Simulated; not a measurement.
Sr3Ti2O7 (I4/mmm) from a database of computed structures at its r2SCAN geometry, run at 3 levels of theory. No magnetic order and no zero-point or thermal motion.

The PBE+SOC input:
```yaml
crystal:
  lattice:
    - [-1.9510524685, 1.9510524685, 10.1717159577]
    - [1.9510524685, -1.9510524685, 10.1717159577]
    - [1.9510524685, 1.9510524685, -10.1717159577]
  atoms:
    - { symbol: Sr, position: [0.3156826519, 0.3156826519, 0.0] }
    - { symbol: Sr, position: [0.5, 0.5, 0.0] }
    - { symbol: Sr, position: [0.6843173481, 0.6843173481, 0.0] }
    - { symbol: Ti, position: [0.097555694, 0.097555694, 0.0] }
    - { symbol: Ti, position: [0.902444306, 0.902444306, 0.0] }
    - { symbol: O, position: [0.4038664653, 0.9038664653, 0.5] }
    - { symbol: O, position: [0.8064458336, 0.8064458336, 0.0] }
    - { symbol: O, position: [0.0, 0.0, 0.0] }
    - { symbol: O, position: [0.0961335347, 0.5961335347, 0.5] }
    - { symbol: O, position: [0.5961335347, 0.0961335347, 0.5] }
    - { symbol: O, position: [0.9038664653, 0.4038664653, 0.5] }
    - { symbol: O, position: [0.1935541664, 0.1935541664, 0.0] }
kpoints:
  mp_grid: { grid: [10, 10, 10] }
  band_path:
    path:
      - [0.0, 0.0, 0.0]
      - [0.0, 0.0, 0.5]
      - [0.25, 0.25, 0.25]
      - [0.0, 0.5, 0.0]
      - [0.5, 0.5, -0.5]
      - [0.2591979164, 0.7408020836, -0.2591979164]
      - [-0.2591979164, 0.2591979164, 0.2591979164]
      - [-0.0183958328, 0.0183958328, 0.5]
      - [0.5, 0.5, -0.0183958328]
    npoints: 1
hamiltonian:
  xc: pbe
scf:
  occupations: { method: fixed }
  n_extra_bands: 14
magnetization:
  noncollinear: true
  spin_orbit: true
output:
  forces: true
  stress: true
  eigenvalues: true
```

Main results, then, where recorded, the levels near the gap in eV from the Fermi energy (columns number the bands from 0), one row a point of the path (Γ, X, P, N, M, S, S₀, R, G):
```
Crystal: 12 atoms, lattice volume = 154.879 Å³
Symmetry: 16 space group operations + 16 with time reversal
Magnetic group: BNS 139.532 (UNI 1192)
```
```
Basis set: ecut = 420 eV, 3053 PW (Γ), FFT grids on a1+a3, a2+a3, a3
k-points: 102 of 1000
SCF converged after 11 iterations
Free energy (F): -19625.801946 eV
Fermi energy:    9.362673 eV
--- Forces (eV/Å), atoms counted from 1 ---
  atom   1  Sr      0.00000      0.00000    -0.03421
  atom   2  Sr      0.00000      0.00000      0.00000
  atom   3  Sr      0.00000      0.00000      0.03421
  atom   4  Ti      0.00000      0.00000      0.01556
  atom   5  Ti      0.00000      0.00000    -0.01556
  atom   6  O       0.00000      0.00000      0.00868
  atom   7  O       0.00000      0.00000    -0.20114
  atom   8  O       0.00000      0.00000      0.00000
  atom   9  O       0.00000      0.00000    -0.00868
  atom  10  O       0.00000      0.00000    -0.00868
  atom  11  O       0.00000      0.00000      0.00868
  atom  12  O       0.00000      0.00000      0.20114
--- Stress (GPa, compression-positive) ---
        3.487005       0.000000       0.000000
        0.000000       3.487005       0.000000
        0.000000       0.000000       3.419792
  P = ⅓ Tr σ = 3.4646 GPa (34.646 kbar)
```

The PBE+SOC gap is indirect, 1.97 eV (X to Γ), below the direct gap of 2.22 eV at Γ.

r2SCAN. Against the first input these blocks differ (the band path and keys that only write files left aside):
```yaml
hamiltonian:
  xc: r2scan
scf:
  occupations: { method: fixed }
  n_extra_bands: 7
```
(magnetization left out)

```
Basis set: ecut = 500 eV, 3909 PW (Γ), FFT grids on a1−a2, a2, a1+a3
k-points: 102 of 1000
SCF converged after 9 iterations
Free energy (F): -19676.757653 eV
Fermi energy:    9.030920 eV
--- Forces (eV/Å), atoms counted from 1 ---
  atom   1  Sr      0.00000      0.00000      0.00064
  atom   2  Sr      0.00000      0.00000      0.00000
  atom   3  Sr      0.00000      0.00000    -0.00064
  atom   4  Ti      0.00000      0.00000      0.00114
  atom   5  Ti      0.00000      0.00000    -0.00114
  atom   6  O       0.00000      0.00000    -0.00006
  atom   7  O       0.00000      0.00000      0.00086
  atom   8  O       0.00000      0.00000      0.00000
  atom   9  O       0.00000      0.00000      0.00006
  atom  10  O       0.00000      0.00000      0.00006
  atom  11  O       0.00000      0.00000    -0.00006
  atom  12  O       0.00000      0.00000    -0.00086
--- Stress (GPa, compression-positive) ---
        0.005800       0.000000       0.000000
        0.000000       0.005800       0.000000
        0.000000       0.000000       0.008241
  P = ⅓ Tr σ = 0.0066 GPa (0.066 kbar)
```
```tsv
band_44	band_45	band_46	band_47	band_48	band_49	band_50
-0.647	-0.304	-0.304	-0.276	2.346	2.417	2.877
-0.268	-0.186	-0.147	0.000	4.388	4.486	4.618
-0.186	-0.147	-0.097	-0.097	4.424	4.424	4.713
-0.812	-0.690	-0.617	-0.112	3.116	3.874	4.225
-0.669	-0.669	-0.329	-0.329	2.349	2.413	3.074
-0.809	-0.690	-0.617	-0.115	3.121	3.868	4.219
-0.809	-0.690	-0.617	-0.115	3.121	3.868	4.219
-0.272	-0.189	-0.154	-0.006	4.383	4.482	4.614
-0.272	-0.189	-0.154	-0.006	4.383	4.482	4.614
```

r2SCAN gives an indirect gap of 2.35 eV, from X to Γ; the least direct gap is 2.62 eV at Γ. The mean stress is close to zero (0.01 GPa).

**Question.** Another run on the same cell gave
```
Basis set: ecut = 420 eV, 3053 PW (Γ), FFT grids on a1+a3, a2+a3, a3
k-points: 30 of 216
hybrid outer 1: dexx = +7.154e-2 eV, tail = 1.75e-4 eV
hybrid outer 2: dexx = +7.157e-6 eV, tail = 7.16e-8 eV, Δε = 3.27e-3 eV, ΔF = 1.60e-2 eV/Å
hybrid outer 3: dexx = +6.181e-9 eV, tail = 5.07e-9 eV, Δε = 1.57e-4 eV, ΔF = 2.23e-4 eV/Å
hybrid SCF converged: 3 outer / 17 inner (+4 warm-up)
Free energy (F): -19629.633976 eV
Fermi energy:    8.329807 eV
--- Forces (eV/Å), atoms counted from 1 ---
  atom   1  Sr      0.00000      0.00000    -0.01891
  atom   2  Sr      0.00000      0.00000      0.00000
  atom   3  Sr      0.00000      0.00000      0.01891
  atom   4  Ti      0.00000      0.00000      0.07605
  atom   5  Ti      0.00000      0.00000    -0.07605
  atom   6  O       0.00000      0.00000    -0.01842
  atom   7  O       0.00000      0.00000      0.24367
  atom   8  O       0.00000      0.00000      0.00000
  atom   9  O       0.00000      0.00000      0.01842
  atom  10  O       0.00000      0.00000      0.01842
  atom  11  O       0.00000      0.00000    -0.01842
  atom  12  O       0.00000      0.00000    -0.24367
--- Stress (GPa, compression-positive) ---
       -1.262548       0.000000       0.000000
        0.000000      -1.262548       0.000000
        0.000000       0.000000      -1.768099
  P = ⅓ Tr σ = -1.4311 GPa (-14.311 kbar)
```
```tsv
band_44	band_45	band_46	band_47	band_48	band_49	band_50
-0.674	-0.308	-0.308	-0.289	3.438	3.523	3.992
-0.286	-0.192	-0.153	0.000	5.686	5.826	5.932
-0.193	-0.153	-0.102	-0.102	5.733	5.733	6.073
-0.837	-0.724	-0.661	-0.120	4.273	5.123	5.541
-0.695	-0.695	-0.337	-0.337	3.442	3.518	4.211
-0.834	-0.724	-0.661	-0.124	4.278	5.117	5.534
-0.834	-0.724	-0.661	-0.124	4.278	5.117	5.534
-0.290	-0.196	-0.160	-0.006	5.680	5.821	5.927
-0.290	-0.196	-0.160	-0.006	5.680	5.821	5.927
```
Which level of theory gave it?

**Answer.** It is HSE06, judged by the exchange loop and the size of the gap (a near hybrid could fit too), on 6×6×6; the blocks that differ from the first input, but for the band path:
```yaml
kpoints:
  mp_grid: { grid: [6, 6, 6] }
hamiltonian:
  xc: hse06
scf:
  occupations: { method: fixed }
  n_extra_bands: 7
```
(magnetization left out)
The HSE06 gap is indirect, 3.44 eV (X to Γ), below the direct gap of 3.73 eV at Γ. The mean pressure at these positions is -1.4 GPa, compression counted positive. The stress of a hybrid is loosely converged here.

The hybrids run on coarser meshes, which limits their stresses and small splittings of levels.

Totals of different functionals, or with and without spin-orbit coupling, can't be compared.

Only the levels marked +SOC include spin-orbit coupling.

Timing: 6 timed runs behind this (inputs of 12 atoms) needed 8.6 s to 3.5 min of wall time each (median 24 s), on one NVIDIA H100 GPU, with 2 threads of AMD EPYC 7R13 (Zen 3). Among them: PBE band structure, 8.6 s; r2SCAN single point, 15 s; PBE relaxation, 24 s; r2SCAN relaxation, 26 s; HSE06 single point, 3.5 min. The times give a sense of scale, and aren't a controlled comparison. The hosts were shared, so the times are rough. The program was a development build.
